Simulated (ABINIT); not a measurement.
The system is BaH2.

```
Ba H
1.0
     4.46203    0.00000    0.00000
    -2.23101    3.86423    0.00000
     0.00000    0.00000    6.05529
Ba H
2 4
Direct
  0.33333 0.66667 0.25000
  0.66667 0.33333 0.75000
  0.00000 0.00000 0.00000
  0.00000 0.00000 0.50000
  0.66667 0.33333 0.25000
  0.33333 0.66667 0.75000
```

The cell comes from a database or a generator and needn't be the stable form of this composition.

Base run:

| Property | Result |
| --- | --- |
| Program | ABINIT 10.8.3 (patched build) |
| Functional | HCTH407 |
| Potentials or basis | JTH PAW PBE v2.0 |
| Cutoff | 680 eV |
| k mesh | 7 × 7 × 5 |
| Occupations | fermi-dirac, width 0.05 eV |
| Spin | no spin polarisation |

Its results: band gap on the k mesh 2.26 eV, indirect (least direct gap 3.02 eV); pressure 2.4 GPa.

Problem. After a change of settings the same cell gave: band gap on the k mesh 2.00 eV, indirect (least direct gap 2.81 eV); pressure 1.0 GPa. Which change was it?
A. functional from HCTH407 to revPBE
B. functional from HCTH407 to PBEsol; k mesh from 7 × 7 × 5 to 3 × 3 × 2
C. functional from HCTH407 to WC; cutoff from 680 eV to 816 eV; fine-grid cutoff from 1278.94 eV to 1414.99 eV

Solution. A.

Caveats: this set's barium file shifts pressures by 1.5 GPa and gaps by 0.1 eV against other sets; the PAW data sets were made with another functional, which shifts forces and pressure a little; spin-orbit coupling is left out, which moves the levels of the heavy elements; the mesh misses the band edges, which the band path finds closer together.

Runs at the PBE level aren't shown here.

Run times: 5 timed runs behind this (inputs of 6 atoms) took 25 s to 3.6 min of wall time each (median 2.2 min), on one thread of Arm Neoverse V1. Among them: PBEsol single point, 25 s; revPBE band structure, 2.2 min; HCTH407 band structure, 2.6 min; WC band structure, 3.6 min. Launch command: `abinit run.abi > log 2>&1`. Each time covers all that its run computed. The hosts were shared with other jobs.
